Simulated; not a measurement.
Two inputs for K₃Nb₃Si₂O₁₃

Cell: a COD entry, its atoms then relaxed with PBE in this cell.

```cif
data_K3Nb3Si2O13
_symmetry_space_group_name_H-M 'P-62c'
_symmetry_Int_Tables_number 190
_cell_length_a 9.0120
_cell_length_b 9.0120
_cell_length_c 8.0270
_cell_angle_alpha 90.000
_cell_angle_beta 90.000
_cell_angle_gamma 120.000
loop_
_atom_site_label
_atom_site_type_symbol
_atom_site_symmetry_multiplicity
_atom_site_Wyckoff_symbol
_atom_site_fract_x
_atom_site_fract_y
_atom_site_fract_z
K K 6 h 0.3812 0.9669 0.2500
Nb Nb 6 g 0.7618 0.0000 0.0000
Si Si 4 f 0.3333 0.6667 0.9536
O17 O 2 d 0.6667 0.3333 0.2500
O19 O 6 h 0.7584 0.0115 0.2500
O25 O 6 g 0.1817 0.0000 0.0000
O31 O 12 i 0.6871 0.1761 0.9795
```

One atom of each set is listed.

Reference run. Level of theory: DFT, PBE, plane waves and PAW, scalar-relativistic, 420 eV cutoff, Γ-centred 3×3×3 k-points, Fermi–Dirac smearing 0.02 eV.

Q: The input is changed as follows: `hamiltonian.hubbard`: not typed → {sites: [{species: Nb, l: d, u_eff: 4.0}], double_counting: amf}; `scf.initial_density.chi_scale`: not typed → 0.3. What happens to V_zz (10²¹ V/m²) and η?

A: 

```tsv
site	V_zz reference	η reference	V_zz changed	η changed
K	-1.22	0.87	-1.21	0.88
Nb	0.46	0.07	0.39	0.07
Si	2.09	0.00	2.10	0.00
O17	9.38	0.00	9.38	0.00
O19	-1.92	0.77	-2.19	0.99
O25	-1.09	0.93	1.50	0.63
O31	5.39	0.08	5.53	0.06
```

The largest change of V_zz along a kept axis is on O19, from -1.92 to -2.19. In per cent, |V_zz| changes by 0 on K, 0 on Si, 0 to +14 on O (all sites that start above 0.5, bar those whose gradient vanishes or changes sign or whose main axis turns by over 40°). Where |V_zz| stays above 0.1 and the axes keep their order, η moves most on O19, from 0.77 to 0.99. On O25 the largest principal value lies along another axis in the second run, so the two V_zz can't be compared directly.

On the reference run: At this cell the principal stresses reach 6 GPa in size with PBE, which can matter for small gradients. Without spin–orbit coupling (the program notes it for Nb) the gradients can shift by some per cent, and by up to a factor of two, as the program warns.

Of two timed runs behind this (inputs of 42 atoms), the shorter took 22 s of wall time and the longer 46 s, on 4 threads of AMD EPYC 9R45 (Zen 5). Launch command: `dft run input.yaml --threads 4 --pin off --max-ram 8192MiB --backend cpu --events-out ev --progress --plain --runs-dir out`. The hosts were shared with other jobs. The program was a development build.
